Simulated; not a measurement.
The system is AlPt.

```xyz
2
Lattice="3.0915 0.0000 0.0000 0.0000 3.0915 0.0000 0.0000 0.0000 3.0915" Properties=species:S:1:pos:R:3 pbc="T T T"
Pt    1.5458    1.5458    1.5458
Al    0.0000    0.0000    0.0000
```

Measurements of this composition are mostly on another form, of space group No. 198.

Base run:

- Program: an electronic-structure code
- Functional: BLYP
- Potentials or basis: all-electron LAPW, scalar-relativistic
- Cutoff: 229 eV (chosen from the basis error)
- Basis error allowed: 0.001 eV/atom
- k mesh: 9 × 9 × 9
- Occupations: fermi-dirac, width 0.05 eV
- Spin: no spin polarisation

Its results: pressure 6.9 GPa.

Q: After a change of settings the same cell gave: pressure -5.7 GPa. Which change was it?
A. functional from BLYP to LDA
B. functional from BLYP to PBEsol
C. functional from BLYP to r2SCAN
D. functional from BLYP to revPBE

A: B.

PBEsol binds more tightly than BLYP, so the same cell stands under less pressure.

Runs at the PBE level aren't shown here.

Run times: 6 timed runs behind this (inputs of 2 atoms) took 13 to 16 s of wall time each (median 13 s), on one thread of Arm Neoverse V1. Of these: LDA band structure, 13 s; r2SCAN band structure, 16 s. This isn't a like-for-like benchmark. The hosts were shared, and the program was a development build.
